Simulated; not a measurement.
Runs of the program on Ti. It takes space group Im-3m (No. 229, cubic). The conventional cell has a = 3.282 Å, b = 3.282 Å, c = 3.282 Å, α = 90.00°, β = 90.00°, γ = 90.00°. Ti (site symmetry m-3m) is surrounded by 8 Ti at 2.84 Å. This isn't the form of Ti at room conditions, which is hcp.

```csv
task,level,cell,k mesh,mesh quality,gap on the mesh (eV),pressure (GPa),relaxed volume (Å³/atom)
relaxation of cell and atoms,revPBE+D3(BJ),relaxed,11 × 11 × 11,not flagged,-,0.0,15.82
single point,B3LYP,as given,6 × 6 × 6,coarse,none,(a),-
relaxation of cell and atoms,BLYP,relaxed,11 × 11 × 11,not flagged,none,0.0,17.62
relaxation of cell and atoms,revPBE+D4,relaxed,11 × 11 × 11,not flagged,-,0.0,(b)
relaxation of cell and atoms,RPBE+D3(BJ),relaxed,11 × 11 × 11,not flagged,none,0.0,12.42
```

Alike in all rows: potentials or basis built-in PAW; no spin polarisation; cutoff (eV) 420; smearing fermi-dirac 0.05 eV.

Q: Fill in the values left out.

A: (a) -0.7; (b) 17.15.

Caveats: some runs use coarse meshes; the PAW data sets come from PBE, with cores solved anew for the run's functional, which leaves a small shift of forces and pressure; the plane-wave basis is chosen anew once the cell has moved, so the energies of steps on either side of that aren't comparable (some runs); the volume moved by -10 % from the deposited cell, more than functionals usually miss (some runs); the thresholds are loose for stress (some runs); the volume moved by over 15 % (some runs); the volume moved by -30 % from the deposited cell, more than functionals usually miss (some runs); pairwise dispersion overbinds metals, which lowers pressure and volume (some runs).

A gap of «none» marks a metal or a gap under the smearing width.

Runs at the PBE level aren't shown here.

Wall-clock times: BLYP cell relaxation, 1.5 s; revPBE+D3(BJ) cell relaxation, 2.9 s; revPBE+D4 cell relaxation, 3.1 s; RPBE+D3(BJ) cell relaxation, 3.6 s; B3LYP single point, 29 s. They ran on 2 threads of Intel Xeon at 2.7 GHz. Launch command: `dft run input.yaml --threads 2 --pin off --max-ram 5632MiB --backend cpu --events-out ev --progress --plain --runs-dir out`. The times give a sense of scale, and aren't a controlled comparison. The hosts were shared, and the program was a development build.
